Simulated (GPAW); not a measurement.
# ZrO2 (Pca2_1) in GPAW: a series of runs

One crystal, ZrO2, is run at these levels: PBE+U; tasks: single point.

Program: GPAW 26.7.0. These are calculated values, not measurements. Logs are shortened: lines on timing, memory, paths and dates and some standing lists are left out, and cuts for length are marked. The log counts tension as positive stress, the text compression.

**1. The structure**

The structure is orthorhombic, space group Pca2_1 (No. 29). Conventional cell: a = 5.260 Å, b = 5.068 Å, c = 5.077 Å, α = 90.00°, β = 90.00°, γ = 90.00°. Zr (site symmetry 1) has 7 O at 2.05 to 2.26 Å as nearest neighbours. O (site symmetry 1) has 4 Zr at 2.11 to 2.26 Å as nearest neighbours. O (site symmetry 1) is surrounded by 3 Zr at 2.05 to 2.15 Å.

Measurements of this composition are mostly on another form, of space group No. 14.

**2. Single point, PBE+U**

The input, run.py:

```python
from ase.dft.bandgap import bandgap
from ase.io import read, write
from ase.units import GPa
from gpaw import GPAW, PW

atoms = read('ZrO2.xyz')

calc = GPAW(mode=PW(800),
            xc='PBE',
            kpts={'size': (4, 4, 4), 'gamma': True},
            occupations={'name': 'fermi-dirac', 'width': 0.05},
            setups={'Zr': ':d,5.0'},
            nbands=82,
            convergence={'density': 1e-05, 'energy': 1e-05},
            maxiter=150,
            txt='gpaw.txt')
atoms.calc = calc
energy = atoms.get_potential_energy()
forces = atoms.get_forces()
stress = atoms.get_stress()
calc.write('gs.gpw')
write('result.traj', atoms)
print(f'Energy: {energy:.6f} eV')
print('Forces (eV/A):')
print(forces.round(4))
print('Stress (GPa):', (stress / GPa).round(3))
print('Fermi level:', round(calc.get_fermi_level(), 4), 'eV')
print(f'Gap: {bandgap(calc)[0]:.4f} eV, direct: {bandgap(calc, direct=True)[0]:.4f} eV')
```

The input, ZrO2.xyz:

```xyz
12
Lattice="5.2600000000 0.0000000000 0.0000000000 0.0000000000 5.0680000000 0.0000000000 0.0000000000 0.0000000000 5.0770000000" Properties=species:S:1:pos:R:3 pbc="T T T"
Zr     2.7878000000      3.7148440000      1.2692500000
Zr     2.4722000000      1.3531560000      3.8077500000
Zr     0.1578000000      1.3531560000      1.2692500000
Zr     5.1022000000      3.7148440000      3.8077500000
O      3.8345400000      2.3464840000      2.5385000000
O      1.4254600000      2.7215160000      0.0000000000
O      1.2045400000      2.7215160000      2.5385000000
O      4.0554600000      2.3464840000      0.0000000000
O      4.5288600000      4.7233760000      2.0003380000
O      0.7311400000      0.3446240000      4.5388380000
O      1.8988600000      0.3446240000      2.0003380000
O      3.3611400000      4.7233760000      4.5388380000
```

Potentials or basis: GPAW PAW data sets (gpaw-data 1.2.1), pw.

Started as:

```
OMP_NUM_THREADS=1 python run.py
```

gpaw.txt:

```text
__  _  _
 | _ |_)|_||  |
 |__||  | ||/\| - 26.7.0

Input parameters:
  mode=PW(ecut=800.0),
  convergence={'density': 1e-05, 'energy': 1e-05},
  kpts=MonkhorstPack(size=(4, 4, 4), gamma=True),
  maxiter=150,
  nbands=82,
  occupations=Occupations(name='fermi-dirac', width=0.05),
  setups={'Zr': ':d,5.0'},
  xc=XC(name='PBE')

Diagonalizing LCAO Hamiltonian
Converting LCAO to pw mode
    .------------.
   /|       O    |
  / |           Zr
 * O|            |
 |  | O Zr     O |
 |  |     ZrO    |
 |  .-O----------.
 |Zr  O         /
 |/         O  /
 *------------*

Atoms  # Å, Bohr magnetons
|    | symbol |        x |        y |        z |    initial magnetic moments |
|----|--------|----------|----------|----------|-----------------------------|
|  0 |     Zr | 2.787800 | 3.714844 | 1.269250 | ( 0.0000,  0.0000,  0.0000) |
|  1 |     Zr | 2.472200 | 1.353156 | 3.807750 | ( 0.0000,  0.0000,  0.0000) |
|  2 |     Zr | 0.157800 | 1.353156 | 1.269250 | ( 0.0000,  0.0000,  0.0000) |
|  3 |     Zr | 5.102200 | 3.714844 | 3.807750 | ( 0.0000,  0.0000,  0.0000) |
|  4 |      O | 3.834540 | 2.346484 | 2.538500 | ( 0.0000,  0.0000,  0.0000) |
|  5 |      O | 1.425460 | 2.721516 | 0.000000 | ( 0.0000,  0.0000,  0.0000) |
|  6 |      O | 1.204540 | 2.721516 | 2.538500 | ( 0.0000,  0.0000,  0.0000) |
|  7 |      O | 4.055460 | 2.346484 | 0.000000 | ( 0.0000,  0.0000,  0.0000) |
|  8 |      O | 4.528860 | 4.723376 | 2.000338 | ( 0.0000,  0.0000,  0.0000) |
|  9 |      O | 0.731140 | 0.344624 | 4.538838 | ( 0.0000,  0.0000,  0.0000) |
| 10 |      O | 1.898860 | 0.344624 | 2.000338 | ( 0.0000,  0.0000,  0.0000) |
| 11 |      O | 3.361140 | 4.723376 | 4.538838 | ( 0.0000,  0.0000,  0.0000) |

Unit cell  # Å
| periodic |        x |        y |        z |  lengths |    angles |
|----------|----------|----------|----------|----------|-----------|
|      yes | 5.260000 | 0.000000 | 0.000000 | 5.260000 | 90.000000 |
|      yes | 0.000000 | 5.068000 | 0.000000 | 5.068000 | 90.000000 |
|      yes | 0.000000 | 0.000000 | 5.077000 | 5.077000 | 90.000000 |

Number of symmetries: 1
Symmetry operations  # r_c * U_cc + t_c -> r_c
|   | kind |            matrix            |
|---|------|------------------------------|
| 0 |  E   |  1, 0, 0,  0, 1, 0,  0, 0, 1 |

BZ-sampling:
  Number of BZ points: 64
  Number of IBZ points: 36

  Monkhorst-Pack size: [4, 4, 4]
  Monkhorst-Pack shift: [0.125, 0.125, 0.125]

K-points  # in reciprocal-cell coordinates
|     |                                coordinates |     weight |
|-----|--------------------------------------------|------------|
|   0 | (  0.00000000,   0.00000000,   0.00000000) | 0.01562500 |
|   1 | (  0.00000000,   0.00000000,   0.25000000) | 0.03125000 |
|   2 | (  0.00000000,   0.00000000,   0.50000000) | 0.01562500 |
|   3 | (  0.00000000,   0.25000000,  -0.25000000) | 0.03125000 |
|   4 | (  0.00000000,   0.25000000,   0.00000000) | 0.03125000 |
|   5 | (  0.00000000,   0.25000000,   0.25000000) | 0.03125000 |
|   6 | (  0.00000000,   0.25000000,   0.50000000) | 0.03125000 |
|   7 | (  0.00000000,   0.50000000,   0.00000000) | 0.01562500 |
|   8 | (  0.00000000,   0.50000000,   0.25000000) | 0.03125000 |
|   9 | (  0.00000000,   0.50000000,   0.50000000) | 0.01562500 |
| ... |                                            |            |
|  35 | (  0.50000000,   0.50000000,   0.50000000) | 0.01562500 |

Plane wave coefficients: 6992
Cutoff: 800.0 eV

Spin-components: 1 (collinear spins)
Bands:           82
Projectors:      64
Spin-degeneracy: 2
Datatype:        complex128

Parallelization:
  kpt:    1
  domain: 1
  band:   1

Density:
  Valence electrons: 96.0
  Components: 1
  Grid points: [35 35 35]
  Charge: 0.0  # |e|

Potential:
  Grid points: [35 35 35]

species:
  Zr:
    name:    Zirconium
    Z:       40.0
    valence: 12
    core:    28
    charge:  0.0  # [|e|]
    Hubbard: {U: 5.0,  # eV
              l: 2,
              scale: True}
    compensation charges:
      type: gauss
      rc: 0.40  # [Å]
      lmax: 2
    cutoffs:
      filter: 2.39  # [Å]
      core: 1.59  # [Å]
    projectors
    | kind |    occ | energy [eV] | rcut [Å] |
    |------|--------|-------------|----------|
    |   4s |  2.000 |     -54.478 |    1.323 |
    |   5s |  2.000 |      -4.438 |    1.323 |
    |   4p |  6.000 |     -32.467 |    1.334 |
    |   5p |  0.000 |      -1.470 |    1.334 |
    |   4d |  2.000 |      -3.600 |    1.244 |
    |    d |        |      23.611 |    1.244 |

    Using partial waves for Zr as LCAO basis

  O:
    name:    Oxygen
    Z:       8.0
    valence: 6
    core:    2
    charge:  0.0  # [|e|]
    compensation charges:
      type: gauss
      rc: 0.21  # [Å]
      lmax: 2
    cutoffs:
      filter: 1.17  # [Å]
      core: 0.83  # [Å]
    projectors
    | kind |    occ | energy [eV] | rcut [Å] |
    |------|--------|-------------|----------|
    |   2s |  2.000 |     -23.961 |    0.688 |
    |   2p |  4.000 |      -9.029 |    0.598 |
    |    s |        |       3.251 |    0.688 |
    |    p |        |      18.182 |    0.598 |
    |    d |        |       0.000 |    0.619 |

    Using partial waves for O as LCAO basis

Reference energy: -407901.103350  # eV

eigensolver:
  PPCG
  Converge bands: occupied
  niter=2

density mixing:
  MSR1-Mixer
  Pratt-step length: 0.05
  Maximum mixing coefficient: 0.75
  Old densities: 10
  SVD Regularization: 0.005
  Good broyden scale: 1.0
  Trust region scale: 1.0
  Backstep threshold: 4.0
  History deletion threshold: 6.0
  Fourier metric: weight=20.0, sigma=0.015

occupation numbers:
  Fermi-Dirac:
    width: 0.0500  # eV

poisson solver:
  ecut: 6400.0  # eV

xc functional:
  name: PBE with 2 nearest neighbor stencil

convergence criteria:
- Maximum integral of absolute [dens]ity change: 1e-05 electrons / valence electron
- Maximum [total energy] change in last 3 cyles: 1e-05 eV / valence electron
- Maximum integral of absolute [eigenst]ate change: 4e-08 eV^2 / valence electron
maximum number of iterations: 150

SCF iterations
|iter     | |      energy | eigst |  dens |
|---------|-|-------------|-------|-------|
|iter:   1| | -118.654489 | +0.51 |       |
|iter:   2| | -113.480914 | -0.65 | -0.77 |
|iter:   3| |  -99.188792 | +0.15 | -0.83 |
|iter:   4| |  -99.300361 | -1.72 | -1.43 |
|iter:   5| |  -99.395682 | -2.15 | -1.67 |
|iter:   6| |  -99.394154 | -3.13 | -2.43 |
|iter:   7| |  -99.395396 | -3.99 | -2.77 |
|iter:   8| |  -99.395535 | -4.88 | -3.28 |
|iter:   9| |  -99.395585c| -5.92 | -3.72 |
|iter:  10| |  -99.395586c| -7.19 | -4.56 |
|iter:  11| |  -99.395586c| -7.86c| -5.11c|

Converged in 11 steps
Energy contributions relative to reference atoms: (reference = -407901.103350)

Energy contributions:
  Kinetic:         106.318043
  Coulomb:        -121.500363
  Zero:              2.598287
  External:          0.000000
  Xc:              -86.811553
  Entropy:          -0.000000
  Spinorbit:         0.000000
  ----------------------------
  Free energy:     -99.395586
  Extrapolated:    -99.395586

dipole moment: (-0.000004, 0.000002, -24.169538)  # |e|*Ang

Fermi level: 9.021
Eigenvalues  # (at kpt = [0.000, 0.000, 0.000])
| band index |      eig [eV] | occ [0-2] |
|------------|---------------|-----------|
|          0 |       -41.072 |     2.000 |
|        ... |               |           |
|         40 |         6.482 |     2.000 |
|         41 |         6.709 |     2.000 |
|         42 |         6.888 |     2.000 |
|         43 |         6.891 |     2.000 |
|         44 |         7.157 |     2.000 |
|         45 |         7.529 |     2.000 |
[... 8 lines left out ...]
|         54 |        14.389 |     0.000 |
|         55 |        14.409 |     0.000 |
|        ... |               |           |
|         81 |        24.782 |     0.000 |

Gap: 5.059 eV
Transition (v -> c):
  (s=0, k=0, n=47, [0.00, 0.00, 0.00]) -> (s=0, k=24, n=48, [0.25, 0.50, 0.25])
Direct/indirect transitions are different
Direct gap: 5.312 eV
Transition at: (s=0, k=7, n=47, [0.00, 0.50, 0.00])

Forces  # eV/Ang
|        x |        y |        z |
|----------|----------|----------|
|  0.06306 |  0.14651 | -0.20603 |  # Zr   0
| -0.06308 | -0.14647 | -0.20600 |  # Zr   1
|  0.06306 | -0.14650 | -0.20602 |  # Zr   2
| -0.06305 |  0.14646 | -0.20600 |  # Zr   3
|  0.43813 | -0.12129 |  0.12743 |  # O    4
| -0.43815 |  0.12132 |  0.12742 |  # O    5
|  0.43816 |  0.12130 |  0.12746 |  # O    6
| -0.43818 | -0.12133 |  0.12744 |  # O    7
| -0.01237 | -0.07901 |  0.07890 |  # O    8
|  0.01237 |  0.07900 |  0.07876 |  # O    9
| -0.01189 |  0.07898 |  0.07889 |  # O   10
|  0.01186 | -0.07900 |  0.07875 |  # O   11

Stress tensor  # eV/Ang^3
|         x |         y |         z |
|-----------|-----------|-----------|
| -0.094776 |  0.000002 | -0.000001 |
|  0.000002 | -0.100558 |  0.000000 |
| -0.000001 |  0.000000 | -0.096437 |

# Writing to gs.gpw (mode='')
```

stdout:

```text
Energy: -99.395586 eV
Forces (eV/A):
[[ 0.0631  0.1465 -0.206 ]
 [-0.0631 -0.1465 -0.206 ]
 [ 0.0631 -0.1465 -0.206 ]
 [-0.0631  0.1465 -0.206 ]
 [ 0.4381 -0.1213  0.1274]
 [-0.4382  0.1213  0.1274]
 [ 0.4382  0.1213  0.1275]
 [-0.4382 -0.1213  0.1274]
 [-0.0124 -0.079   0.0789]
 [ 0.0124  0.079   0.0788]
 [-0.0119  0.079   0.0789]
 [ 0.0119 -0.079   0.0788]]
Stress (GPa): [-15.185 -16.111 -15.451   0.     -0.      0.   ]
Fermi level: 9.0214 eV
Gap: 5.0590 eV, direct: 5.3119 eV
```

Wall time 7.2 min (1 thread of Arm Neoverse V2, shared host); peak memory 0.65 GiB.

What came out:

| Property | Result |
| --- | --- |
| Free energy | -99.3956 eV |
| Pressure | 15.6 GPa |
| Largest force | 0.472 eV/Å |
| Band gap on the k mesh | 5.06 eV, indirect (least direct gap 5.31 eV) |

Forces in eV/Å, atoms in the order of the input:
```
Zr   0.063  0.147 -0.206
Zr  -0.063 -0.146 -0.206
Zr   0.063 -0.146 -0.206
Zr  -0.063  0.146 -0.206
O    0.438 -0.121  0.127
O   -0.438  0.121  0.127
O    0.438  0.121  0.127
O   -0.438 -0.121  0.127
O   -0.012 -0.079  0.079
O    0.012  0.079  0.079
O   -0.012  0.079  0.079
O    0.012 -0.079  0.079
```

Stress tensor (GPa, compression positive):
```
15.18  0.00  0.00
 0.00 16.11  0.00
 0.00  0.00 15.45
```

**3. Single point, PBE+U**

Changes to run.py since step 2:

```diff
@@ -1,3 +1,4 @@
+from ase import Atoms
 from ase.dft.bandgap import bandgap
-from ase.io import read, write
+from ase.io import write
 from ase.units import GPa
@@ -5,3 +6,19 @@
 
-atoms = read('ZrO2.xyz')
+atoms = Atoms(['Zr', 'Zr', 'Zr', 'Zr', 'O', 'O', 'O', 'O', 'O', 'O', 'O', 'O'],
+              cell=[[5.26, 0.0, 0.0],
+                    [0.0, 5.068, 0.0],
+                    [0.0, 0.0, 5.077]],
+              scaled_positions=[[0.53, 0.733, 0.25],
+                                [0.47, 0.267, 0.75],
+                                [0.03, 0.267, 0.25],
+                                [0.97, 0.733, 0.75],
+                                [0.729, 0.463, 0.5],
+                                [0.271, 0.537, 0.0],
+                                [0.229, 0.537, 0.5],
+                                [0.771, 0.463, 0.0],
+                                [0.861, 0.932, 0.394],
+                                [0.139, 0.068, 0.894],
+                                [0.361, 0.068, 0.394],
+                                [0.639, 0.932, 0.894]],
+              pbc=True)
 
@@ -11,3 +28,3 @@
             occupations={'name': 'fermi-dirac', 'width': 0.05},
-            setups={'Zr': ':d,5.0'},
+            setups={'Zr': ':d,6.0'},
             nbands=82,
```

Potentials or basis: GPAW PAW data sets (gpaw-data 1.2.1), pw.

Started as:

```
OMP_NUM_THREADS=1 python run.py
```

Run time: 7.3 min. Hardware: 1 thread of Arm Neoverse V2, shared host; peak memory 0.65 GiB.

It converged, with:

| Item | Value |
| --- | --- |
| Free energy | -97.0519 eV |
| Pressure | 18.1 GPa |
| Largest force | 0.562 eV/Å |
| Band gap on the k mesh | 5.29 eV, indirect (least direct gap 5.59 eV) |

Forces on the atoms (eV/Å):
```
Zr   0.064  0.136 -0.265
Zr  -0.064 -0.136 -0.265
Zr   0.064 -0.136 -0.265
Zr  -0.064  0.136 -0.265
O    0.515 -0.151  0.169
O   -0.515  0.151  0.169
O    0.515  0.151  0.169
O   -0.515 -0.151  0.169
O   -0.051 -0.123  0.097
O    0.051  0.123  0.096
O   -0.050  0.123  0.097
O    0.050 -0.123  0.096
```

Stress tensor (GPa, compression positive):
```
17.48  0.00  0.00
 0.00 18.89  0.00
 0.00  0.00 17.85
```

Levels at points of the mesh, in eV from the valence-band top:
```
           k point  band 44  band 45  band 46  band 47  band 48  band 49  band 50  band 51  band 52  band 53
(0.00, 0.00, 0.00)    -0.95    -0.70    -0.35    -0.16     0.00     5.70     6.02     6.11     6.35     6.59
(0.00, 0.00, 0.50)    -0.95    -0.41    -0.41    -0.25    -0.25     5.47     5.47     6.26     6.26     6.87
(0.00, 0.50, 0.00)    -0.84    -0.82    -0.47    -0.17    -0.12     5.47     5.78     5.88     6.39     6.44
(0.00, 0.50, 0.50)    -1.43    -0.96    -0.96    -0.35    -0.35     5.37     5.37     5.68     5.68     6.81
(0.50, 0.00, 0.00)    -0.78    -0.64    -0.64    -0.46    -0.46     6.07     6.07     6.35     6.35     6.52
(0.50, 0.00, 0.50)    -1.38    -0.70    -0.70    -0.70    -0.70     5.95     5.95     5.95     5.95     7.02
(0.50, 0.50, 0.00)    -1.00    -0.75    -0.75    -0.47    -0.47     5.39     5.39     5.86     5.86     6.57
(0.50, 0.50, 0.50)    -1.53    -0.84    -0.84    -0.84    -0.84     5.46     5.46     5.46     5.46     6.76
```
